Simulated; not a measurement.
**ZnCl2: random displacements**

Level of theory: DFT PBE+D3(BJ), scalar-relativistic, plane waves, PAW. The runs took a 420 eV cutoff, a Γ-centred 6×6×2 mesh and Gaussian smearing (0.05 eV). No spin polarisation. Energies are free energies at this smearing, counted from the undisturbed cell; pressure is positive in compression.

Zero of the scan (as given, not relaxed at this level, and it needn't be the usual structure):

```
CELL_PARAMETERS angstrom
3.70000 0.00000 0.00000
0.00000 3.70000 0.00000
0.00000 0.00000 10.67000
ATOMIC_POSITIONS crystal
Zn 0.00000 0.00000 0.00000
Zn 0.50000 0.50000 0.50000
Cl 0.00000 0.50000 0.12500
Cl 0.00000 0.50000 0.62500
Cl 0.50000 0.00000 0.37500
Cl 0.50000 0.00000 0.87500
```

The atoms are displaced (Å, in the unstrained cell):

```
atom ux uy uz
 Zn1   0.035  -0.006  -0.076
 Zn2   0.097   0.283   0.082
 Cl3  -0.321  -0.191  -0.385
 Cl4  -0.229   0.332   0.376
 Cl5   0.168  -0.062   0.245
 Cl6   0.250  -0.356  -0.242
```

Strain (Voigt, engineering shear): (-0.0308, 0.0029, -0.0041, -0.0032, 0.0103, 0.0092).

Question: What are the energy change, the stress and the forces?

Answer: ΔE = 383.4 meV/atom; stress (xx, yy, zz, yz, xz, xy; compression positive) (1.11, 14.09, 9.99, -2.40, 1.68, -1.25) GPa; gap on the mesh 2.86 eV.
```tsv
atom	Fx (eV/Å)	Fy	Fz
Zn1	1.40	-2.78	-2.71
Zn2	-0.75	-4.35	3.99
Cl3	-0.25	2.73	2.85
Cl4	1.50	-0.92	-1.56
Cl5	-0.09	4.67	-3.73
Cl6	-1.81	0.65	1.16
```

Cost: 1 run of about 0.6 core-minutes, on Arm Neoverse N1 (shared hosts).